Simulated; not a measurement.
NbIr, DFT, PBEsol, all-electron PAW with datasets made for the crystal, scalar-relativistic, run on 1 thread of Arm Neoverse V1 on a shared host.

Structure from Materials Project entry mp-1359 (possibly hypothetical), not relaxed further. The listed cell was then made from it by scaling, straining or moving an atom.

Command: `dft run input.yaml --threads 1 --pin off --max-ram 2048MiB --backend cpu --events-out ev --progress --plain --runs-dir out`

```yaml
crystal:
  lattice:
    - [2.8199700562, 0.0, 0.0]
    - [0.0, 2.8199700562, 0.0]
    - [0.0, 0.0, 3.7957374925]
  atoms:
    - { symbol: Nb, position: [0.5, 0.5, 0.5] }
    - { symbol: Ir, position: [0.0, 0.0, 0.0] }
kpoints:
  mp_grid: { grid: [14, 14, 11] }
scf:
  occupations: { method: fermi_dirac, width: 0.05 }
hamiltonian:
  xc: pbesol
  pseudopotentials: { kind: all_electron, datasets: crystal }
output:
  forces: true
  stress: true
  eigenvalues: true
  efg: { contact_densities: true }
```

**Question.** How large is the problem that the program sets up?

**Answer.** 216 irreducible k-points, 285 plane waves at Γ, 21 bands.

**Question.** About how long does it take?

**Answer.** 33 s of wall time for 10 SCF iterations. Times on shared machines scatter by tens of per cent.

**Question.** And the same cell and mesh by full-potential LAPW, asked for forces, stress, eigenvalues, on the same hardware?

**Answer.** 2.1 min.

**Question.** And the same cell and mesh by frozen-core PAW, asked for forces, stress, eigenvalues, efg, on the same hardware?

**Answer.** 8.1 s.
